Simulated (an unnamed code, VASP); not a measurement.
One calculation of CdHgTe2, two programs

Contents of INCAR:

```
PREC = Accurate
ENCUT = 520
EDIFF = 1E-7
ISMEAR = 0
SIGMA = 0.1
LREAL = F
LASPH = T
NELM = 100
ALGO = Fast
ISIF = 2
LWAVE = F
LCHARG = F
GGA = PE
NBANDS = 26
```

The input KPOINTS:

```
regular mesh
0
Gamma
  6 6 6
```

Contents of POSCAR:

```
CdHgTe2
1.0
    2.3236307016      1.3415488110      7.5833531998
   -2.3236307016      1.3415488110      7.5833531998
    0.0000000000     -2.6830976221      7.5833531998
Cd Hg Te
1 1 2
Direct
    0.9998265300      0.9998265300      0.9998265300
    0.5000090800      0.5000090800      0.5000090800
    0.1248188400      0.1248188400      0.1248188400
    0.6253455500      0.6253455500      0.6253455500
```

Input for the unnamed code:

```yaml
crystal:
  lattice:
    - [2.3236307016, 1.341548811, 7.5833531998]
    - [-2.3236307016, 1.341548811, 7.5833531998]
    - [0.0, -2.6830976221, 7.5833531998]
  atoms:
    - { symbol: Cd, position: [0.99982653, 0.99982653, 0.99982653] }
    - { symbol: Hg, position: [0.50000908, 0.50000908, 0.50000908] }
    - { symbol: Te, position: [0.12481884, 0.12481884, 0.12481884] }
    - { symbol: Te, position: [0.62534555, 0.62534555, 0.62534555] }
basis:
  ecutwfc: 420
kpoints:
  mp_grid: { grid: [6, 6, 6] }
hamiltonian:
  xc: pbe
scf:
  occupations: { method: gaussian, width: 0.1 }
output:
  forces: true
  stress: true
  eigenvalues: true
```

The cell comes from a database or a generator and needn't be the stable form of this composition.

Alike in both runs: task single point; functional PBE; k mesh 6 × 6 × 6; occupations gaussian, width 0.1 eV; no spin polarisation.

|  | VASP | unnamed code |
| --- | --- | --- |
| version | VASP 6.6.1 | unnamed code |
| potentials or method | VASP PAW PBE potentials, release 64 (Cd, Hg, Te) | scalar-relativistic, plane waves, PAW |
| plane-wave cutoff (eV) | 520 | 420 |
| valence electrons in the cell | 36 | 72 |

```csv
,VASP,unnamed code,unnamed code less VASP
gap on the k mesh at the Fermi level (eV),none,none,-
pressure (GPa),1.2,1.1,-0.09
largest component of the traceless stress (GPa),0.05,0.05,-0.001
rms of the force components (eV/Å),0.008,0.009,+0.0010
```

Atom by atom the forces differ by 0.001 eV/Å (rms over components). A gap of «none» marks a metal or a gap that the smearing closes. The two sets of potentials don't hold the same shells in valence.

The runs have no spin-orbit coupling, so splittings on Hg, Te are missing.

Time and hardware:

|  | unnamed code | VASP |
| --- | --- | --- |
| wall time | 17 s | not given |
| run on | 1 thread | 1 core |
| processor | AMD EPYC 7R13 (Zen 3) | Intel Xeon Platinum 8559C (Emerald Rapids) |
| launch command | `dft run input.yaml --threads 1 --pin off --max-ram 2560MiB --backend cpu --events-out ev --progress --plain --runs-dir out` | `mpirun -np 1 vasp_std > vasp.out` |

Each time is that of a single run on a shared host, so it is rough. A time includes anything else that the run computed. The unnamed code was a development build.
